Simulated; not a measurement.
# WO3: ab initio molecular dynamics

The calculation used DFT PBE, scalar-relativistic, plane waves, PAW. Cutoff 420 eV, shifted (0.5, 0.5, 0.5 steps) 2×2×2 k-points, Fermi–Dirac smearing of 0.078 eV. The mesh is coarse. Spin–orbit coupling is left out, which matters for the heavy elements here. No spin polarisation.

16 atoms, starting at 1.02 times the perfect crystal's volume (space group P4/ncc, not the usual structure); Langevin thermostat at 900 K (friction 0.02 fs⁻¹), fixed cell; 300 steps of 2 fs. The run is short and not equilibrated.

First frame:

```xyz
16
Lattice="5.3542 0.0000 0.0000 0.0000 5.3542 0.0000 0.0000 0.0000 8.0848" Properties=species:S:1:pos:R:3 pbc="T T T"
W     2.6754    0.0021    2.3500
W     0.0197    2.6925    1.7624
W     0.1052    2.6212    5.6717
W     2.7894    5.3057    6.3261
O     1.5348    3.9124    2.1069
O     4.1726    4.0721    2.0205
O     4.1782    1.2723    1.9379
O     1.4552    1.3175    2.1090
O     1.3433    4.1431    5.9245
O     4.0278    3.7356    5.9035
O     4.4196    1.0451    6.0789
O     1.6833    1.4679    6.3054
O     2.7483    5.2101    0.0244
O     0.1506    2.5322    3.9345
O     0.0493    2.7082    8.0737
O     2.8205    5.3016    4.1730
```

```
Mean temperature over the second half                                                                                                                                                                        : 911 K
Mean pressure over the second half (kinetic part included)                                                                                                                                                   : -2.4 GPa
Mean potential energy above the perfect crystal (relaxed, at volume ratio 1; besides heat the difference comes from the volume, 2 % larger; its own run had another smearing, without effect beside its gap) : 110 meV/atom
Mean-square drift of O from first to last step (mean shift of all atoms removed)                                                                                                                             : 0.10 Å²
Mean-square drift of W from first to last step (mean shift of all atoms removed)                                                                                                                             : 0.03 Å²
```

Pair distribution functions g(r), second half of the run, up to half the cell's height:

```
r (Å) O-O  O-W
 1.55  0.0  0.0
 1.65  0.0  0.8
 1.75  0.0  4.9
 1.85  0.0  6.2
 1.95  0.0  6.2
 2.05  0.0  2.7
 2.15  0.0  0.9
 2.25  0.0  0.7
 2.35  0.1  1.4
 2.45  0.4  0.4
 2.55  1.5  0.1
```

Along the run (potential energy from its first value; pressure with the kinetic part):

```
t (fs) T (K)  ΔE_pot (meV/atom) P (GPa)
   0.0    844                0.0     -4.9
  24.0    849               11.2     -4.8
  48.0    919               71.0     -2.4
  72.0    864               59.2     -4.5
  96.0   1163               66.7      1.8
 120.0    884               83.7      2.1
 144.0    787              114.3      1.3
 168.0    790              100.3     -0.7
 192.0    774               62.4     -3.6
 216.0    772               63.9     -3.5
 240.0    895               70.8     -4.7
 264.0    673               88.6     -3.8
 288.0    809               65.9     -2.3
 312.0    794               78.2     -3.6
 336.0    889               91.3     -4.3
 360.0    796               95.4     -6.0
 384.0    860               52.6     -3.9
 408.0    980               41.1     -3.7
 432.0   1171               53.8     -2.1
 456.0    939               60.0     -4.7
 480.0    861               75.1     -0.3
 504.0    706               65.2      3.2
 528.0   1041               42.6     -1.8
 552.0    851               46.9     -0.7
 576.0   1218               33.1     -1.3
 600.0    806              101.2     -2.6
```

Cost: 1 run of about 44 core-minutes (earlier runs that led there not counted), on Intel Xeon Processor @ 2.70GHz (shared hosts).